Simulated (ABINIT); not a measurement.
The system is SnS2 (Berndtite-2T).

```
Sn S
1.0
     3.63900    0.00000    0.00000
    -1.81950    3.15147    0.00000
     0.00000    0.00000    5.86800
Sn S
1 2
Cartesian
  0.0000 0.0000 0.0000
  1.8195 1.0505 4.4010
  0.0000 2.1010 1.4670
```

Base run:

- Program: ABINIT 10.8.3 (patched build)
- Functional: PBE
- Potentials or basis: SPMS NC PBE v1.0
- Cutoff: 490 eV
- k mesh: 6 × 6 × 4
- Occupations: fixed
- Spin: no spin polarisation

Its results: band gap on the k mesh 1.42 eV, indirect (least direct gap 1.91 eV); pressure 4.0 GPa; largest force 0.262 eV/Å.

Question: The run is repeated on the same cell with these changes: functional from PBE to HSE06. What comes out?

Answer: Band gap on the k mesh 2.21 eV, indirect (least direct gap 2.58 eV); pressure 0.2 GPa; largest force 0.250 eV/Å.

HSE06 gives the wider gap, since exact exchange removes part of the self-interaction.

Caveats: spin-orbit coupling is left out, which moves the levels of the heavy elements; this functional lacks dispersion, which binds the layers, so the pressure and a relaxed spacing across them are unreliable; Libxc's HSE differs a little from that of other programs (some runs); the potentials were made for another functional, which shifts forces and pressure (some runs).

A k mesh can miss the band edges.

Wall time of the runs with 3 atoms in the input: PBE single point, 2.6 s; HSE06 single point, 17 min. They ran on 8 MPI ranks of Intel Xeon 6975P-C (Granite Rapids). Launch command: `mpirun --bind-to none -np 8 abinit run.abi > log 2>&1`. This isn't a like-for-like benchmark. The hosts were shared, so the times are rough.
